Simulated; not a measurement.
## P2W: computed DOS

```
P W
1.0
     4.25000   -1.58400    0.00000
     4.25000    1.58400    0.00000
    -3.66134    0.00000    6.50659
P W
4 2
Direct
  0.13800 0.13800 0.02410
  0.86200 0.86200 0.97590
  0.59880 0.59880 0.39680
  0.40120 0.40120 0.60320
  0.84180 0.84180 0.29350
  0.15820 0.15820 0.70650
```

The cell is COD entry 1537276, as deposited and not checked against the literature; nothing was relaxed.

Spin–orbit coupling is left out, though it moves levels of the heavy atoms by tenths of an eV or more.

Method: DFT, PBE, all-electron LAPW, scalar-relativistic.

The runs use a Γ-centred 9×9×5 k mesh, Fermi–Dirac smearing of 0.03 eV, basis error target 1 meV/atom, no spin polarisation.

Task: Which of the resolved shells contributes most within 0.3 eV of the Fermi level?

Result: W 5d, with 64 % of all states there; P 3p follows with 24 %.

Task: Where is the centre of the filled W 5d states between -14 eV and the top of the filled states?

Result: -4.07 eV from the Fermi level.

Task: Tabulate the density of states.

Result: States per eV and cell, averaged over 0.4 eV, from -13.0 to 5.2 eV, with energies (bin centres) from the Fermi level; empty bins are left out. The partial columns, the largest 5 alone, are projections on Löwdin-orthogonalised atomic shells (those that the program's projection atoms carry: the occupied ones and, for some elements, an empty d or f shell; other empty shells have no column), summed over atoms of an element. Weights on diffuse s and p shells depend on that basis and aren't pure angular character.
```csv
E (eV),total,P 3p,W 5d,P 3s,W 6s,W 5p
-12.9,2.04,0.32,0.16,1.38,0.15,0.02
-12.5,1.83,0.27,0.20,1.24,0.09,0.02
-12.1,1.62,0.26,0.23,1.04,0.07,0.02
-11.7,1.30,0.22,0.18,0.83,0.05,0.01
-11.3,1.24,0.25,0.17,0.76,0.04,0.01
-10.9,1.92,0.35,0.33,1.16,0.05,0.01
-10.5,2.36,0.37,0.45,1.46,0.06,0.01
-10.1,1.57,0.25,0.30,0.97,0.04,0.01
-9.7,0.60,0.14,0.10,0.34,0.01,0.00
-9.3,0.48,0.10,0.09,0.28,0.01,0.00
-8.9,0.50,0.08,0.10,0.31,0.01,0.00
-8.5,0.07,0.01,0.01,0.04,0.00,0.00
-8.1,0.21,0.14,0.03,0.01,0.03,0.00
-7.7,1.22,0.81,0.23,0.05,0.11,0.01
-7.3,3.05,2.07,0.64,0.12,0.17,0.02
-6.9,2.49,1.61,0.54,0.15,0.14,0.02
-6.5,2.01,1.27,0.45,0.17,0.09,0.01
-6.1,2.65,1.66,0.64,0.21,0.10,0.02
-5.7,2.55,1.59,0.62,0.21,0.09,0.02
-5.3,2.75,1.62,0.75,0.21,0.13,0.02
-4.9,3.17,1.75,1.02,0.22,0.12,0.02
-4.5,3.14,1.68,1.11,0.20,0.08,0.02
-4.1,4.06,2.07,1.62,0.19,0.09,0.02
-3.7,5.44,2.69,2.33,0.19,0.09,0.03
-3.3,6.11,2.96,2.73,0.17,0.07,0.04
-2.9,5.49,2.75,2.37,0.13,0.05,0.03
-2.5,4.15,2.07,1.81,0.09,0.03,0.02
-2.1,3.89,1.84,1.81,0.08,0.02,0.02
-1.7,1.97,0.84,1.01,0.04,0.01,0.01
-1.3,0.65,0.22,0.41,0.01,0.00,0.00
-0.9,0.98,0.19,0.69,0.04,0.01,0.00
-0.5,2.49,0.43,1.78,0.12,0.02,0.00
-0.1,1.79,0.34,1.24,0.07,0.01,0.00
0.3,1.75,0.67,0.84,0.12,0.03,0.00
0.7,2.51,0.88,1.17,0.24,0.04,0.00
1.1,2.33,0.76,1.08,0.28,0.03,0.00
1.5,4.14,1.24,1.97,0.50,0.07,0.00
1.9,3.69,1.06,1.81,0.42,0.08,0.00
2.3,3.09,0.88,1.53,0.34,0.06,0.00
2.7,4.40,1.40,2.13,0.36,0.11,0.00
3.1,4.67,1.64,2.08,0.35,0.15,0.00
3.5,3.37,1.32,1.30,0.26,0.10,0.00
3.9,4.50,1.91,1.61,0.21,0.16,0.00
4.3,3.85,1.69,1.25,0.14,0.16,0.00
4.7,3.54,1.44,0.98,0.13,0.32,0.00
5.1,4.60,1.76,1.13,0.17,0.51,0.00
```

The run behind this (6 atoms in its input) needed 2 min of wall time on 2 threads (processor not recorded). The program was a development build.
